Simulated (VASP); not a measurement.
Crystal: HgS.

```
Hg S
1.0
     4.14500    0.00000    0.00000
    -2.07250    3.58968    0.00000
     0.00000    0.00000    9.49600
Hg S
3 3
Direct
  0.71980 0.00000 0.66667
  0.00000 0.71980 0.33333
  0.28020 0.28020 0.00000
  0.48890 0.00000 0.16667
  0.00000 0.48890 0.83333
  0.51110 0.51110 0.50000
```

Measurements of this composition are mostly on another form, of space group No. 152.

```yaml
Program: VASP 6.6.1
Task: relaxation of cell and atoms
Functional: r2SCAN
Potentials_or_basis: VASP PAW PBE potentials, release 64 (Hg, S)
Cutoff: 600 eV
k_mesh: 9 × 9 × 3
Occupations: gaussian, width 0.03 eV
Spin: no spin polarisation
```

At the start: pressure 2.9 GPa; volume 23.55 Å³/atom.

Task: Where does the relaxation end?

Result: Over 17 steps the energy falls by 11.7 meV/atom and the volume is 25.40 Å³/atom (+7.8 %); space group P3_221 (No. 154, to 0.05 Å).

Step by step:
```tsv
step	energy change (eV)	largest force (eV/Å)	pressure (GPa)	volume (Å³)
1	0.0000	0.2843	2.92	141.29
2	-0.0271	0.3270	-1.61	150.27
3	-0.0497	0.0944	0.07	146.52
4	-0.0520	0.0835	0.06	146.89
5	-0.0572	0.0577	0.04	147.99
6	-0.0604	0.0769	0.04	150.17
7	-0.0606	0.0736	0.03	149.80
8	-0.0627	0.0635	-0.13	150.47
9	-0.0648	0.0889	-0.50	152.03
10	-0.0653	0.0853	-0.47	152.04
11	-0.0666	0.0744	-0.39	152.06
12	-0.0685	0.0523	-0.22	152.11
13	-0.0693	0.0225	0.13	152.19
14	-0.0695	0.0225	0.02	152.17
15	-0.0696	0.0202	0.02	152.19
16	-0.0698	0.0147	0.01	152.25
17	-0.0701	0.0037	0.00	152.38
```

Final structure:
```cif
data_structure
_symmetry_space_group_name_H-M 'P 1'
_symmetry_Int_Tables_number 1
_cell_length_a 4.2736
_cell_length_b 4.2736
_cell_length_c 9.6340
_cell_angle_alpha 90.000
_cell_angle_beta 90.000
_cell_angle_gamma 120.000
_cell_volume 152.38
loop_
_atom_site_label
_atom_site_type_symbol
_atom_site_fract_x
_atom_site_fract_y
_atom_site_fract_z
_atom_site_occupancy
Hg1 Hg 0.74270 0.00000 0.66667 1
Hg2 Hg 0.00000 0.74270 0.33333 1
Hg3 Hg 0.25730 0.25730 0.00000 1
S1 S 0.47431 0.00000 0.16667 1
S2 S 0.00000 0.47431 0.83333 1
S3 S 0.52569 0.52569 0.50000 1
```

Caveat: the PAW data sets were made with another functional, which shifts forces and pressure a little.

Cost: the r2SCAN cell relaxation behind this (6 atoms in its input) took 34 min of wall time on 2 MPI ranks of Intel Xeon 6975P-C (Granite Rapids). Launch command: `mpirun -np 2 vasp_std > vasp.out`. The host was shared with other jobs, which can slow a run.
